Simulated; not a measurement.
# K-39 NMR of the central transition in KPH2O4

Cell: a Materials Project structure (computed, not necessarily an observed phase), taken as it stands.

Space group P2_12_12_1 (No. 19); a = 7.3283, b = 7.6968, c = 7.7400 Å.

| site | Wyckoff | site symmetry | x | y | z |
| --- | --- | --- | --- | --- | --- |
| K | 4a | 1 | 0.1697 | 0.2526 | 0.3127 |
| H5 | 4a | 1 | 0.6150 | 0.6461 | 0.5696 |
| H7 | 4a | 1 | 0.4327 | 0.5229 | 0.4278 |
| P | 4a | 1 | 0.3235 | 0.7322 | 0.2655 |
| O17 | 4a | 1 | 0.7871 | 0.3933 | 0.1499 |
| O18 | 4a | 1 | 0.9255 | 0.8482 | 0.5628 |
| O19 | 4a | 1 | 0.6925 | 0.9026 | 0.8015 |
| O24 | 4a | 1 | 0.0373 | 0.1893 | 0.6448 |

One atom of each set is listed.

The numbers come from a DFT calculation (r2SCAN, plane waves and PAW, scalar-relativistic, 500 eV cutoff, Γ-centred 3×3×3 k-points, Fermi–Dirac smearing 0.02 eV).

K-39 has I = 3/2 and Q = 60.30 mb (Pyykkö 2018); at 21.1 T its Larmor frequency is ν₀ = 42.0 MHz. Only the quadrupole interaction is simulated: positions count from each site's isotropic chemical shift, and shift anisotropy, dipolar and J coupling are left out.

Problem. What does the K-39 spectrum (static powder) show for each site?

Solution. 

| site | first shell | C_Q (MHz) | η | P_Q (MHz) | δ_QIS (ppm) | breadth (kHz) |
| --- | --- | --- | --- | --- | --- | --- |
| K | 8 O at 2.75–3.36 Å; also 3 O at 3.63–3.85 Å | -3.06 | 0.83 | 3.39 | -163 | 51.1 |

δ_QIS = −(ν_Q²/30ν₀²)[I(I+1) − 3/4](1 + η²/3) × 10⁶ ppm with ν_Q = 3|C_Q|/[2I(2I−1)]; it falls as 1/B₀² in ppm, and the breadth as 1/B₀ in kHz.

The largest force is 0.8 eV/Å, so the atoms aren't at the calculated equilibrium and relaxing them would move these values.

Run time: the run behind this (32 atoms in its input) took 2.5 min of wall time on one thread of Arm Neoverse V2. The command was `dft run input.yaml --threads 1 --pin off --max-ram 2560MiB --backend cpu --events-out ev --progress --plain --runs-dir out`. The host was shared with other jobs. The program was a development build.
